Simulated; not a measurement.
A plane-wave DFT run (scalar-relativistic PAW potentials unless the input names others): input and command.

```yaml
crystal:
  lattice:
    - [-1.72055606, 1.72055606, 3.76166018]
    - [1.72055606, -1.72055606, 3.76166018]
    - [1.72055606, 1.72055606, -3.76166018]
  atoms:
    - { symbol: Zr, position: [0.5, 0.5, 0.0] }
    - { symbol: Zr, position: [0.25, 0.75, 0.5] }
    - { symbol: Zr, position: [0.75, 0.25, 0.5] }
    - { symbol: Sn, position: [0.0, 0.0, 0.0] }
basis:
  ecutwfc: 420
kpoints:
  mp_grid: { grid: [14, 14, 14] }
hamiltonian:
  xc: pbesol
scf:
  occupations: { method: gaussian, width: 0.1 }
  max_iter: 60
output:
  forces: true
  eigenvalues: true
  stress: true
```

```bash
dft run input.yaml --threads 2 --pin off --max-ram 5120MiB --backend cpu --events-out ev --progress --plain --runs-dir out
```

Abridged log:
```
Basis set: ecut = 420 eV, 853 PW (Γ), exchange–correlation on 60×60×60 points (8 copies of the dense FFT grid, shifted against one another)
Bands: 30, of which v1, the nominal top of the filled ones, is band 25 counted from 1 (24 counted from 0)
Symmetry: 16 space group operations
k-points: 244 of 2744
SCF iter   1: F=—  HF=-18317.537159 eV  |F-HF|=—  |Δ(HF+E_count)|=         —  Δρ=3.24e-2  dr2=6.24e-1  ethr=1.77e-3  ⟨swp⟩=6.4  Hψ=32216  notcnv=0
SCF iter   2: F=—  HF=-18317.448611 eV  |F-HF|=—  |Δ(HF+E_count)|=   8.85e-2  Δρ=1.72e-2  dr2=1.30e-1  ethr=1.25e-3  ⟨swp⟩=2.3  Hψ=10374  notcnv=0  defer=115
SCF iter   3: F=—  HF=-18317.411310 eV  |F-HF|=—  |Δ(HF+E_count)|=   3.73e-2  Δρ=4.30e-3  dr2=7.63e-3  ethr=2.61e-4  ⟨swp⟩=2.3  Hψ=10042  notcnv=0  defer=115
SCF iter   4: F=—  HF=-18317.408847 eV  |F-HF|=—  |Δ(HF+E_count)|=   2.46e-3  Δρ=6.14e-4  dr2=1.61e-4  ethr=1.53e-5  ⟨swp⟩=2.0  Hψ=9064  notcnv=0  defer=115
SCF iter   5: F=—  HF=-18317.408794 eV  |F-HF|=—  |Δ(HF+E_count)|=   5.29e-5  Δρ=9.82e-5  dr2=2.64e-6  ethr=3.21e-7  ⟨swp⟩=2.8  Hψ=13417  notcnv=0  defer=115
SCF iter   6: F=—  HF=-18317.408791 eV  |F-HF|=—  |Δ(HF+E_count)|=   3.19e-6  Δρ=2.73e-5  dr2=3.25e-7  ethr=5.27e-9  ⟨swp⟩=2.2  Hψ=12123  notcnv=0  defer=114
SCF iter   7: F=-18317.408791 eV  HF=-18317.408791 eV  |F-HF|=3.15e-9  |Δ(HF+E_count)|=   1.89e-7  Δρ=6.97e-6  dr2=9.51e-9  ethr=2.00e-10  ⟨swp⟩=9.1  Hψ=33845  notcnv=0
SCF 1 converged in 7 iterations: F = -18317.408791 eV  dr2 = 9.51e-9
SCF converged after 7 iterations
Free energy (F): -18317.408791 eV
Harris-Foulkes:  -18317.408791 eV  (|F-HF|=3.15e-9)
Internal energy: -18317.393452 eV  (E = F + TS)
E sigma→0 (E₀):  -18317.401121 eV
Entropy (-TS):   -0.015339 eV (-3.835 meV/atom)
Fermi energy:    30.487894 eV
--- Forces (eV/Å), atoms counted from 1 ---
  atom   1  Zr     0.00000000     0.00000000     0.00000000
  atom   2  Zr     0.00000000     0.00000000     0.00000000
  atom   3  Zr     0.00000000     0.00000000     0.00000000
  atom   4  Sn     0.00000000     0.00000000     0.00000000
--- Stress (GPa, compression-positive) ---
      266.739527       0.000000       0.000000
        0.000000     266.739527       0.000000
        0.000000       0.000000     245.006992
  P = ⅓ Tr σ = 259.4953 GPa (2594.953 kbar)
```

**Question.** The run was meant for a cell not far from equilibrium. What should be changed?

**Answer.** The fault is a lattice far too small (lattice vectors times 0.800). Setting it back cures it. The run converged all the same, with an energy at zero smearing 5.0 eV/atom above the reference's, pressure 259.50 GPa, largest force 0.000 eV/Å, no gap on the mesh, so convergence alone doesn't show that an input is right. A reference run of the cell with lattice vectors -2.1507 2.1507 4.7021; 2.1507 -2.1507 4.7021; 2.1507 2.1507 -4.7021 Å and the atoms in their places converged, and the end of its own relaxation has pressure -0.01 GPa, largest force 0.000 eV/Å, no gap on the mesh.

Time: 17 s on 2 threads of Arm Neoverse N1 (shared host), peak memory 0.53 GiB.